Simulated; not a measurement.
input.yaml

```yaml
crystal:
  lattice:
    - [3.0411045543, 0.0, 0.0]
    - [0.0, 3.0411045543, 0.0]
    - [0.0, 0.0, 3.0411045543]
  atoms:
    - { symbol: Ti, position: [0.5, 0.5, 0.5] }
    - { symbol: Ni, position: [0.0, 0.0, 0.0] }
basis:
  ecutwfc: 420
kpoints:
  mp_grid: { grid: [14, 14, 14] }
hamiltonian:
  xc: pbe
scf:
  occupations: { method: gaussian, width: 0.1 }
output:
  forces: true
  stress: true
  eigenvalues: true
```

Launched with
```bash
dft run input.yaml --threads 1 --pin off --max-ram 2560MiB --backend cpu --events-out ev --progress --plain --runs-dir out
```

Theory: DFT PBE, scalar-relativistic, plane waves, PAW.

From the run's log, abridged (iterations and final results):

```
SCF iter   1: F=—  HF=-8340.102473 eV  |F-HF|=—  |Δ(HF+E_count)|=         —  Δρ=3.89e-3  dr2=2.65e-3  ethr=1.77e-3  ⟨swp⟩=3.9  Hψ=8487  notcnv=0
SCF iter   2: F=—  HF=-8340.102399 eV  |F-HF|=—  |Δ(HF+E_count)|=   7.43e-5  Δρ=1.34e-3  dr2=3.20e-4  ethr=8.83e-6  ⟨swp⟩=2.4  Hψ=4490  notcnv=0
SCF iter   3: F=—  HF=-8340.102385 eV  |F-HF|=—  |Δ(HF+E_count)|=   1.40e-5  Δρ=2.18e-4  dr2=1.08e-5  ethr=1.07e-6  ⟨swp⟩=2.1  Hψ=2950  notcnv=0
SCF iter   4: F=—  HF=-8340.102380 eV  |F-HF|=—  |Δ(HF+E_count)|=   4.48e-6  Δρ=1.49e-4  dr2=3.74e-6  ethr=3.60e-8  ⟨swp⟩=2.1  Hψ=3326  notcnv=0
SCF iter   5: F=-8340.102380 eV  HF=-8340.102380 eV  |F-HF|=9.74e-9  |Δ(HF+E_count)|=   2.62e-7  Δρ=1.40e-5  dr2=2.31e-8  ethr=1.25e-8  ⟨swp⟩=2.0  Hψ=2940  notcnv=0
SCF iter   6: F=-8340.102380 eV  HF=-8340.102380 eV  |F-HF|=1.53e-10  |Δ(HF+E_count)|=   5.10e-9  Δρ=1.07e-6  dr2=2.48e-10  ethr=7.71e-11  ⟨swp⟩=2.5  Hψ=7927  notcnv=0
SCF 1 converged in 6 iterations: F = -8340.102380 eV  dr2 = 2.48e-10
SCF converged after 6 iterations
Free energy (F): -8340.102380 eV
Harris-Foulkes:  -8340.102380 eV  (|F-HF|=1.53e-10)
Internal energy: -8340.088249 eV  (E = F + TS)
E sigma→0 (E₀):  -8340.095315 eV
Entropy (-TS):   -0.014131 eV (-7.066 meV/atom)
Fermi energy:    15.460327 eV
--- Per-component energies (eV) ---
  E_band       = -474.410343
  E_kinetic    = 554.017477
  E_local      = -4681.899566  (includes V_loc(G=0)·N_el)
  E_nonlocal   = 641.183319
  E_hartree    = 1969.138742
  E_xc         = -182.471017
  E_vxc        = -231.536580  (∫ρ·V_xc dr)
  E_paw        = -2676.168353  (= ΣΔE_a)
  E_vpaw       = -694.453807  (= ΣTr[D̂ρ^β])
  E_aug_tail   = 0.000658  (compensation charges beyond the density's cutoff)
  E_ewald      = -3963.889510
  E_smearing   = -0.014131  (= −TS)
--- Forces (eV/Å), atoms counted from 1 ---
  atom   1  Ti     0.00000000     0.00000000     0.00000000
  atom   2  Ni     0.00000000     0.00000000     0.00000000
--- Stress (GPa, compression-positive) ---
       -4.433786       0.000000       0.000000
        0.000000      -4.433786       0.000000
        0.000000       0.000000      -4.433786
  P = ⅓ Tr σ = -4.4338 GPa (-44.338 kbar)
--- Band table (eV; the first three rows and the last of 120) ---
  k-point 0: bands = ["-87.9464", "-48.3314", "-48.3314", "-48.3314", "-41.7676", "-17.8882", "-17.8882", "-17.8882", "7.8555", "11.8466", "11.8466", "13.6177", "13.6177", "13.6177", "15.9043", "15.9043", "17.8909", "17.8909", "17.8909"]
  k-point 1: bands = ["-87.9464", "-48.3320", "-48.3314", "-48.3314", "-41.7663", "-17.9006", "-17.8873", "-17.8873", "7.9512", "11.8838", "11.8849", "13.6110", "13.6110", "13.6309", "15.8657", "15.9195", "17.7668", "17.7668", "17.8755"]
  k-point 2: bands = ["-87.9463", "-48.3337", "-48.3312", "-48.3312", "-41.7627", "-17.9353", "-17.8847", "-17.8847", "8.2340", "11.9846", "11.9969", "13.5930", "13.5930", "13.6684", "15.7523", "15.9497", "17.4508", "17.4508", "17.8317"]
  k-point 119: bands = ["-87.9447", "-48.3405", "-48.3405", "-48.3405", "-41.6964", "-18.0733", "-18.0733", "-18.0733", "12.8099", "12.8099", "12.8099", "13.4584", "13.4584", "13.4584", "14.3027", "14.3027", "18.3935", "18.3935", "21.2794"]
```

The run converged.

It took 3.6 s on 1 thread of Arm Neoverse V1, on a shared host, peak memory 0.35 GiB.

Spin polarisation was left out, and a magnetic state may lie lower.